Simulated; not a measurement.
SiO2: computed properties

All numbers below come from an electronic-structure code, DFT r2SCAN, scalar-relativistic, plane waves, PAW.

Cutoff 500 eV; k points 6×4×6 on the computed 12-atom cell (Γ-centred); Gaussian smearing, width 0.02 eV; no spin polarisation.

The structure is relaxed at this level of theory with its symmetry kept. This form isn't the usual stable structure of the compound.

```
Si O
1.0
     4.92781    0.00000   -0.02332
     0.00000    8.20222    0.00000
    -2.44418    0.00000    4.42016
Si O
4 8
Direct
  0.57225 0.93840 0.32736
  0.42775 0.43840 0.67264
  0.24460 0.06410 0.67207
  0.75540 0.56410 0.32793
  0.87786 0.05026 0.43569
  0.12214 0.55026 0.56431
  0.30722 0.00111 0.99960
  0.55816 0.45238 0.43642
  0.34588 0.25125 0.69188
  0.69278 0.50111 0.00040
  0.44184 0.95238 0.56358
  0.65412 0.75125 0.30812
```

| Quantity | Value |
| --- | --- |
| Space group | C222_1 (No. 20) |
| Volume per atom | 14.85 Å³ |
| Formation energy from the elements' standard states (uncorrected) | -3.013 eV/atom |
| Generalised Kohn–Sham band gap | 6.34 eV, indirect from B to Γ |
| Löwdin character of the top 1 eV of the valence band | O 2p 97 % |
| Löwdin character of the lowest 1 eV of the conduction band | Si 3s 36 %, Si 3p 18 %, O 2s 17 %, unprojected 25 % |
| Electron masses at the edge by Cartesian direction of the standard setting (m_e; degenerate bands sorted by energy; no spin-orbit coupling) | x: 0.55; y: 0.55; z: 0.55 |
| Hole masses at the edge by Cartesian direction of the standard setting (m_e; degenerate bands sorted by energy; no spin-orbit coupling) | x: 3.1; y: over 30; z: 1.2 |

Run times: 3 of the runs behind this (inputs of 2 to 12 atoms) took 3 s to 5 min of wall time each, on 1 to 2 threads of Intel Xeon Platinum 8259CL (Skylake/Cascade Lake), where recorded. Of these: r2SCAN single point, 5 min on 2 threads. Launch command of the longest: `dft run input.yaml --threads 2 --pin off --max-ram 5120MiB --backend cpu --events-out ev --progress --plain --runs-dir out`. Some hosts were shared, and the program was a development build.
